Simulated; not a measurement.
CuO (Tenorite): equation of state with PBE

Crystal: CuO (Tenorite).

```
Cu O
1.0
     2.34185   -1.71130    0.00000
     2.34185    1.71130    0.00000
    -0.85003    0.00000    5.05787
Cu O
2 2
Direct
  0.50000 0.00000 0.50000
  0.00000 0.50000 0.00000
  0.41840 0.58160 0.75000
  0.58160 0.41840 0.25000
```

```yaml
Program: an electronic-structure code
Task: equation of state
Functional: PBE
Potentials_or_basis: built-in PAW polarizable
Cutoff: 420 eV
Density_cutoff: 1680 eV
k_mesh: 10 × 10 × 5
Occupations: fermi-dirac, width 0.05 eV
Spin: no spin polarisation
```

- Equilibrium volume: 10.47 Å³/atom
- Bulk modulus at fixed shape and positions: 162 GPa
- Pressure derivative of the bulk modulus: 4.7

Energy against volume, from the lowest point:
```csv
volume (Å³/atom),energy (meV/atom)
9.527,51.37
9.730,30.37
9.932,15.35
10.135,5.64
10.338,0.68
10.540,0.00
10.743,3.13
```

All runs of the series together: 28 s on 2 threads of Arm Neoverse V2 (shared host).

Caveat: the cell was scaled at fixed shape and fractional positions, which overstates the stiffness of a crystal with free parameters, most of all of layers and chains; the run has no spin polarisation.
